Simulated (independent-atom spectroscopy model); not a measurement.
**K₂HS₂NO₆: electron backscattering and penetration**

Material: K₂HS₂NO₆, density 2.347 g/cm³ (from a DFT-relaxed cell). Simulated by single-scattering Monte Carlo in a thick homogeneous target (6000 tracks per energy, so values carry statistical noise): Dirac partial-wave elastic cross sections of free atoms and continuous slowing down by the Joy-Luo formula, without straggling or secondary electrons. Tracks are followed down to 3 % of the beam energy or 100 eV, whichever is larger.

Beam tilt 0° from the normal.

| beam (keV) | backscatter coefficient | mean exit energy / beam energy | depth holding 99 % of tracks (nm) | median deposition depth (nm) | radius holding 90 % of exits (nm) |
| --- | --- | --- | --- | --- | --- |
| 2 | 0.16 | 0.62 | 78 | 28 | 44 |
| 10 | 0.14 | 0.61 | 1100 | 410 | 660 |
| 15 | 0.15 | 0.60 | 2200 | 840 | 1300 |

Run: 0.70 s of CPU time on 1 thread of Intel(R) Xeon(R) Processor @ 2.60GHz (shared host), peak memory 0.87 GiB.
